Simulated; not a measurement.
The system is GeAs.

```
As Ge
1.0
    -1.86660    1.86660    3.02904
     1.86660   -1.86660    3.02904
     1.86660    1.86660   -3.02904
As Ge
1 1
Direct
  0.41595 0.41595 0.00000
  0.99805 0.99805 0.00000
```

Measurements of this composition are mostly on another form, of space group No. 12.

* Program: an electronic-structure code
* Task: single point
* Functional: PBE
* Potentials or basis: built-in PAW
* Cutoff: 420 eV (not typed: the program's choice for these potentials)
* k mesh: 10 × 10 × 10
* Occupations: fermi-dirac, width 0.05 eV
* Spin: no spin polarisation

On this cell: pressure -0.1 GPa; largest force 0.018 eV/Å; band gap on the k mesh none (metal or under the smearing width).

The same run follows on a disturbed copy (atoms moved at random, drawn with an rms of 0.05 Å):

```
As Ge
1.0
    -1.86660    1.86660    3.02904
     1.86660   -1.86660    3.02904
     1.86660    1.86660   -3.02904
As Ge
1 1
Direct
  0.43549 0.40775 0.00484
  0.01578 0.00211 0.02095
```

Task: What does the disturbed cell give?

Result: The energy (extrapolated to zero smearing) moves by +2.9 meV/atom; pressure -0.2 GPa; largest force 0.207 eV/Å; band gap on the k mesh none (metal or under the smearing width).

Forces in eV/Å, atoms in the order of the input:
```
As   0.163  0.011 -0.127
Ge  -0.163 -0.011  0.127
```

Stress tensor (GPa, compression positive):
```
 0.27  0.04  0.47
 0.04  0.22  0.03
 0.47  0.03 -1.06
```

Time and hardware: of two timed runs behind this (PBE single point; inputs of 2 atoms), the shorter took 8.7 s of wall time and the longer 23 s, on one thread of Intel Xeon at 2.3 GHz. Launch command: `dft run input.yaml --threads 1 --pin off --max-ram 3584MiB --backend cpu --events-out ev --progress --plain --runs-dir out`. The hosts were shared, so the times are rough. The program was a development build.
